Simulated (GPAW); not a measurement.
# Cu2O (Cuprite) (Pn-3m) in GPAW: a series of runs, part 2 of 2

GPAW 26.7.0. The steps go on from the part before.

## (4) Band structure, PBE

The input, run.py:

```python
from ase.dft.bandgap import bandgap
from ase.io import read, write
from gpaw import GPAW

atoms = read('Cu2O.cif')

calc = GPAW(mode='fd',
            h=0.2,
            xc='PBE',
            kpts={'size': (5, 5, 5), 'gamma': True},
            occupations={'name': 'fermi-dirac', 'width': 0.05},
            nbands=51,
            convergence={'density': 1e-05, 'energy': 1e-05},
            maxiter=150,
            txt='gpaw.txt')
atoms.calc = calc
energy = atoms.get_potential_energy()
forces = atoms.get_forces()
calc.write('gs.gpw')
write('result.traj', atoms)
print(f'Energy: {energy:.6f} eV')
print('Forces (eV/A):')
print(forces.round(4))
print('Fermi level:', round(calc.get_fermi_level(), 4), 'eV')
print(f'Gap: {bandgap(calc)[0]:.4f} eV, direct: {bandgap(calc, direct=True)[0]:.4f} eV')

path = atoms.cell.bandpath('GXMGRX,MR', npoints=100, eps=1e-4)
bs_calc = calc.fixed_density(kpts=path, symmetry='off', nbands=72,
                             convergence={'bands': 'CBM+6.0', 'eigenstates': 1e-6}, txt='bands.txt')
bs = bs_calc.band_structure()
bs.write('bs.json')
print(f'Gap on the path: {bandgap(bs_calc)[0]:.4f} eV')
```

The input, Cu2O.cif:

```cif
data_Cu2O
_cell_length_a 4.26000000
_cell_length_b 4.26000000
_cell_length_c 4.26000000
_cell_angle_alpha 90.00000000
_cell_angle_beta 90.00000000
_cell_angle_gamma 90.00000000
_space_group_name_H-M_alt 'Pn-3m'
_space_group_name_Hall 'P 4n 2 3 -1n'
_space_group_IT_number 224
loop_
_space_group_symop_operation_xyz
'x,y,z'
'-y+1/2,x+1/2,z+1/2'
'-x,-y,z'
'y+1/2,-x+1/2,z+1/2'
'x,-y,-z'
'-y+1/2,-x+1/2,-z+1/2'
'-x,y,-z'
'y+1/2,x+1/2,-z+1/2'
'z,x,y'
'z+1/2,-y+1/2,x+1/2'
'z,-x,-y'
'z+1/2,y+1/2,-x+1/2'
'-z,x,-y'
'-z+1/2,-y+1/2,-x+1/2'
'-z,-x,y'
'-z+1/2,y+1/2,x+1/2'
'y,z,x'
'x+1/2,z+1/2,-y+1/2'
'-y,z,-x'
'-x+1/2,z+1/2,y+1/2'
'-y,-z,x'
'-x+1/2,-z+1/2,-y+1/2'
'y,-z,-x'
'x+1/2,-z+1/2,y+1/2'
'-x+1/2,-y+1/2,-z+1/2'
'y,-x,-z'
'x+1/2,y+1/2,-z+1/2'
'-y,x,-z'
'-x+1/2,y+1/2,z+1/2'
'y,x,z'
'x+1/2,-y+1/2,z+1/2'
'-y,-x,z'
'-z+1/2,-x+1/2,-y+1/2'
'-z,y,-x'
'-z+1/2,x+1/2,y+1/2'
'-z,-y,x'
'z+1/2,-x+1/2,y+1/2'
'z,y,x'
'z+1/2,x+1/2,-y+1/2'
'z,-y,-x'
'-y+1/2,-z+1/2,-x+1/2'
'-x,-z,y'
'y+1/2,-z+1/2,x+1/2'
'x,-z,-y'
'y+1/2,z+1/2,-x+1/2'
'x,z,y'
'-y+1/2,z+1/2,x+1/2'
'-x,z,-y'
loop_
_atom_site_label
_atom_site_type_symbol
_atom_site_symmetry_multiplicity
_atom_site_Wyckoff_symbol
_atom_site_fract_x
_atom_site_fract_y
_atom_site_fract_z
_atom_site_occupancy
Cu1 Cu 4 b 0.7500000000 0.2500000000 0.7500000000 1
O1 O 2 a 0.5000000000 0.5000000000 0.5000000000 1
```

Potentials or basis: GPAW PAW data sets (gpaw-data 1.2.1), fd.

The run is started by

```console
$ OMP_NUM_THREADS=1 python run.py
```

gpaw.txt:

```text
__  _  _
 | _ |_)|_||  |
 |__||  | ||/\| - 26.7.0

Input parameters:
  mode=FD(),
  convergence={'density': 1e-05, 'energy': 1e-05},
  h=0.2,
  kpts=MonkhorstPack(size=(5, 5, 5), gamma=True),
  maxiter=150,
  nbands=51,
  occupations=Occupations(name='fermi-dirac', width=0.05),
  xc=XC(name='PBE')

Diagonalizing LCAO Hamiltonian
Converting LCAO to fd mode
    .---------.
   /|         |
  / | Cu      |
 *  |         |
 |  |  O CuCu |
 |  .---------.
 | /Cu       /
 |/         /
 O---------*

Atoms  # Å, Bohr magnetons
|   | symbol |        x |        y |        z |    initial magnetic moments |
|---|--------|----------|----------|----------|-----------------------------|
| 0 |     Cu | 3.195000 | 1.065000 | 3.195000 | ( 0.0000,  0.0000,  0.0000) |
| 1 |     Cu | 1.065000 | 1.065000 | 1.065000 | ( 0.0000,  0.0000,  0.0000) |
| 2 |     Cu | 1.065000 | 3.195000 | 3.195000 | ( 0.0000,  0.0000,  0.0000) |
| 3 |     Cu | 3.195000 | 3.195000 | 1.065000 | ( 0.0000,  0.0000,  0.0000) |
| 4 |      O | 2.130000 | 2.130000 | 2.130000 | ( 0.0000,  0.0000,  0.0000) |
| 5 |      O | 0.000000 | 0.000000 | 0.000000 | ( 0.0000,  0.0000,  0.0000) |

Unit cell  # Å
| periodic |        x |        y |        z |  lengths |    angles |
|----------|----------|----------|----------|----------|-----------|
|      yes | 4.260000 | 0.000000 | 0.000000 | 4.260000 | 90.000000 |
|      yes | 0.000000 | 4.260000 | 0.000000 | 4.260000 | 90.000000 |
|      yes | 0.000000 | 0.000000 | 4.260000 | 4.260000 | 90.000000 |

Number of symmetries: 24
Symmetry operations  # r_c * U_cc + t_c -> r_c
|    | kind |            matrix            |
|----|------|------------------------------|
|  0 |  E   |  1, 0, 0,  0, 1, 0,  0, 0, 1 |
|  1 |  σ   |  1, 0, 0,  0, 0, 1,  0, 1, 0 |
|  2 |  σ   |  1, 0, 0,  0, 0,-1,  0,-1, 0 |
|  3 |  C2  |  1, 0, 0,  0,-1, 0,  0, 0,-1 |
|  4 |  σ   |  0, 1, 0,  1, 0, 0,  0, 0, 1 |
|  5 |  C3  |  0, 1, 0,  0, 0, 1,  1, 0, 0 |
|  6 |  C3  |  0, 1, 0,  0, 0,-1, -1, 0, 0 |
|  7 |  S4  |  0, 1, 0, -1, 0, 0,  0, 0,-1 |
|  8 |  C3  |  0, 0, 1,  1, 0, 0,  0, 1, 0 |
|  9 |  σ   |  0, 0, 1,  0, 1, 0,  1, 0, 0 |
| 10 |  S4  |  0, 0, 1,  0,-1, 0, -1, 0, 0 |
| 11 |  C3  |  0, 0, 1, -1, 0, 0,  0,-1, 0 |
| 12 |  C3  |  0, 0,-1,  1, 0, 0,  0,-1, 0 |
| 13 |  σ   |  0, 0,-1,  0, 1, 0, -1, 0, 0 |
| 14 |  S4  |  0, 0,-1,  0,-1, 0,  1, 0, 0 |
| 15 |  C3  |  0, 0,-1, -1, 0, 0,  0, 1, 0 |
| 16 |  S4  |  0,-1, 0,  1, 0, 0,  0, 0,-1 |
| 17 |  C3  |  0,-1, 0,  0, 0, 1, -1, 0, 0 |
| 18 |  C3  |  0,-1, 0,  0, 0,-1,  1, 0, 0 |
| 19 |  σ   |  0,-1, 0, -1, 0, 0,  0, 0, 1 |
| 20 |  C2  | -1, 0, 0,  0, 1, 0,  0, 0,-1 |
| 21 |  S4  | -1, 0, 0,  0, 0, 1,  0,-1, 0 |
| 22 |  S4  | -1, 0, 0,  0, 0,-1,  0, 1, 0 |
| 23 |  C2  | -1, 0, 0,  0,-1, 0,  0, 0, 1 |

BZ-sampling:
  Number of BZ points: 125
  Number of IBZ points: 10

  Monkhorst-Pack size: [5, 5, 5]
  Monkhorst-Pack shift: [0, 0, 0]

K-points  # in reciprocal-cell coordinates
|   |                                coordinates |     weight |
|---|--------------------------------------------|------------|
| 0 | (  0.00000000,   0.00000000,   0.00000000) | 0.00800000 |
| 1 | (  0.20000000,   0.00000000,   0.00000000) | 0.04800000 |
| 2 | (  0.20000000,   0.20000000,   0.00000000) | 0.09600000 |
| 3 | (  0.20000000,   0.20000000,   0.20000000) | 0.06400000 |
| 4 | (  0.40000000,   0.00000000,   0.00000000) | 0.04800000 |
| 5 | (  0.40000000,   0.20000000,   0.00000000) | 0.19200000 |
| 6 | (  0.40000000,   0.20000000,   0.20000000) | 0.19200000 |
| 7 | (  0.40000000,   0.40000000,   0.00000000) | 0.09600000 |
| 8 | (  0.40000000,   0.40000000,   0.20000000) | 0.19200000 |
| 9 | (  0.40000000,   0.40000000,   0.40000000) | 0.06400000 |

Uniform wave function grid shape: (np.int64(20), np.int64(20), np.int64(20))
Spin-components: 1 (collinear spins)
Bands:           51
Projectors:      34
Spin-degeneracy: 2
Datatype:        complex128

Parallelization:
  kpt:    1
  domain: 1
  band:   1

Density:
  Valence electrons: 56.0
  Components: 1
  Grid points: [20 20 20]
  Charge: 0.0  # |e|

Potential:
  Grid points: [20 20 20]

species:
  Cu:
    name:    Copper
    Z:       29.0
    valence: 11
    core:    18
    charge:  0.0  # [|e|]
    compensation charges:
      type: gauss
      rc: 0.33  # [Å]
      lmax: 2
    cutoffs:
      filter: 2.06  # [Å]
      core: 2.43  # [Å]
    projectors
    | kind |    occ | energy [eV] | rcut [Å] |
    |------|--------|-------------|----------|
    |   4s |  1.000 |      -4.609 |    1.164 |
    |   4p |  0.000 |      -0.698 |    1.164 |
    |   3d | 10.000 |      -5.039 |    1.058 |
    |    s |        |      22.603 |    1.164 |
    |    p |        |      26.513 |    1.164 |
    |    d |        |      22.172 |    1.058 |

    Using partial waves for Cu as LCAO basis

  O:
    name:    Oxygen
    Z:       8.0
    valence: 6
    core:    2
    charge:  0.0  # [|e|]
    compensation charges:
      type: gauss
      rc: 0.21  # [Å]
      lmax: 2
    cutoffs:
      filter: 1.17  # [Å]
      core: 0.83  # [Å]
    projectors
    | kind |    occ | energy [eV] | rcut [Å] |
    |------|--------|-------------|----------|
    |   2s |  2.000 |     -23.961 |    0.688 |
    |   2p |  4.000 |      -9.029 |    0.598 |
    |    s |        |       3.251 |    0.688 |
    |    p |        |      18.182 |    0.598 |
    |    d |        |       0.000 |    0.619 |

    Using partial waves for O as LCAO basis

Reference energy: -184167.511967  # eV

eigensolver:
  PPCG
  Converge bands: occupied
  niter=2

density mixing:
  MSR1-Mixer
  Pratt-step length: 0.05
  Maximum mixing coefficient: 0.75
  Old densities: 10
  SVD Regularization: 0.005
  Good broyden scale: 1.0
  Trust region scale: 1.0
  Backstep threshold: 4.0
  History deletion threshold: 6.0
  Fourier metric: weight=20.0, sigma=0.015

occupation numbers:
  Fermi-Dirac:
    width: 0.0500  # eV

FastPoissonSolver using
    Stencil: 6*3+1=19 point O(h^6) finite-difference Laplacian
    FFT axes: [np.int64(0), np.int64(1), np.int64(2)]
    FST axes: []

xc functional:
  name: PBE with 2 nearest neighbor stencil
interpolation: tri-quintic # 5. degree polynomial

convergence criteria:
- Maximum integral of absolute [dens]ity change: 1e-05 electrons / valence electron
- Maximum [total energy] change in last 3 cyles: 1e-05 eV / valence electron
- Maximum integral of absolute [eigenst]ate change: 4e-08 eV^2 / valence electron
maximum number of iterations: 150

SCF iterations
|iter     | |      energy | eigst |  dens |
|---------|-|-------------|-------|-------|
|iter:   1| |  -34.552210 | +0.57 |       |
|iter:   2| |  -32.157880 | -0.63 | -0.97 |
|iter:   3| |  -28.515296 | -0.44 | -1.08 |
|iter:   4| |  -28.473100 | -1.58 | -1.73 |
|iter:   5| |  -28.447913 | -2.45 | -1.90 |
|iter:   6| |  -28.447256 | -3.06 | -2.53 |
|iter:   7| |  -28.447319 | -3.91 | -3.19 |
|iter:   8| |  -28.447331c| -4.35 | -3.61 |
|iter:   9| |  -28.447330c| -4.95 | -3.90 |
|iter:  10| |  -28.447332c| -5.42 | -4.42 |
|iter:  11| |  -28.447332c| -5.97 | -4.62 |
|iter:  12| |  -28.447332c| -6.41 | -5.10c|
|iter:  13| |  -28.447332c| -6.98 | -5.76c|
|iter:  14| |  -28.447332c| -7.45c| -5.97c|

Converged in 14 steps
Energy contributions relative to reference atoms: (reference = -184167.511967)

Energy contributions:
  Kinetic:          -6.420275
  Coulomb:          -5.301116
  Zero:              1.820775
  External:          0.000000
  Xc:              -18.546672
  Entropy:          -0.000089
  Spinorbit:         0.000000
  ----------------------------
  Free energy:     -28.447377
  Extrapolated:    -28.447332

dipole moment: (-11.928833, -11.928833, -11.928833)  # |e|*Ang

Fermi level: 5.662
Eigenvalues  # (at kpt = [0.000, 0.000, 0.000])
| band index |      eig [eV] | occ [0-2] |
|------------|---------------|-----------|
|          0 |       -14.710 |     2.000 |
|        ... |               |           |
|         20 |         3.567 |     2.000 |
|         21 |         3.567 |     2.000 |
|         22 |         3.768 |     2.000 |
|         23 |         3.768 |     2.000 |
|         24 |         3.768 |     2.000 |
|         25 |         5.338 |     1.997 |
[... 8 lines left out ...]
|         34 |        14.666 |     0.000 |
|         35 |        14.666 |     0.000 |
|        ... |               |           |
|         50 |        28.694 |     0.000 |

Gap: 0.566 eV
Transition (v -> c):
  (s=0, k=0, n=27, [0.00, 0.00, 0.00]) -> (s=0, k=0, n=28, [0.00, 0.00, 0.00])
No difference between direct/indirect transitions

Forces  # eV/Ang
|        x |        y |        z |
|----------|----------|----------|
|  0.00000 | -0.00000 |  0.00000 |  # Cu   0
| -0.00000 | -0.00000 | -0.00000 |  # Cu   1
| -0.00000 |  0.00000 |  0.00000 |  # Cu   2
|  0.00000 |  0.00000 | -0.00000 |  # Cu   3
| -0.00000 | -0.00000 | -0.00000 |  # O    4
|  0.00000 |  0.00000 |  0.00000 |  # O    5

# Writing to gs.gpw (mode='')
```

It took 13 min on 1 thread of Intel Xeon Platinum 8375C at 2.90GHz (Ice Lake), shared host; peak memory 1.4 GiB.

What came out:

```
Free energy             : -28.4474 eV
Band gap on the k mesh  : 0.57 eV, direct
Band gap along the path : 0.57 eV, direct
```

Levels at the corners of the path, in eV from the valence-band top:
| point | band 24 | band 25 | band 26 | band 27 | band 28 | band 29 | band 30 | band 31 | band 32 | band 33 |
| --- | --- | --- | --- | --- | --- | --- | --- | --- | --- | --- |
| Γ | -1.57 | -1.57 | 0.00 | 0.00 | 0.00 | 0.57 | 1.24 | 1.24 | 7.94 | 7.94 |
| X | -1.68 | -1.20 | -1.20 | -0.39 | -0.39 | 2.28 | 2.28 | 4.24 | 4.24 | 7.42 |
| M | -1.48 | -1.22 | -1.22 | -0.65 | -0.65 | 1.93 | 1.93 | 3.86 | 3.86 | 6.82 |
| Γ | -1.57 | -1.57 | 0.00 | 0.00 | 0.00 | 0.57 | 1.24 | 1.24 | 7.94 | 7.94 |
| R | -1.63 | -0.97 | -0.57 | -0.57 | -0.57 | 2.45 | 2.45 | 2.45 | 4.89 | 4.89 |
| X | -1.68 | -1.20 | -1.20 | -0.39 | -0.39 | 2.28 | 2.28 | 4.24 | 4.24 | 7.42 |
| M | -1.48 | -1.22 | -1.22 | -0.65 | -0.65 | 1.93 | 1.93 | 3.86 | 3.86 | 6.82 |
| R | -1.63 | -0.97 | -0.57 | -0.57 | -0.57 | 2.45 | 2.45 | 2.45 | 4.89 | 4.89 |

Caveat: the real-space grid adds noise to forces.

## (5) How close it comes

Step 3. Measured bulk modulus of Cu2O: 112 GPa (quoted in “Phonons, Nature of Bonding and Their Relation to Anomalous Thermal Expansion Behavior of M2O (M=Au, Ag, Cu)”, 2013, arxiv:1311.4701). This calculation gives 124 GPa (+10.5 %). The fit is for a static lattice scaled at fixed shape and fixed fractional positions.

Step 4. Measured gap of Cu2O: 2.17 eV (direct; quoted in “Importance of surface oxygen vacancies for ultrafast hot carrier relaxation and transport in Cu2O”, 2021, arxiv:2103.03167). This calculation gives 0.57 eV (-1.60 eV). So large a miss can be the level of theory's own, or it may mean another phase, state or a wrong row. The value is that of PBE, without temperature or zero-point motion. Semilocal functionals fall short of measured gaps as a rule.
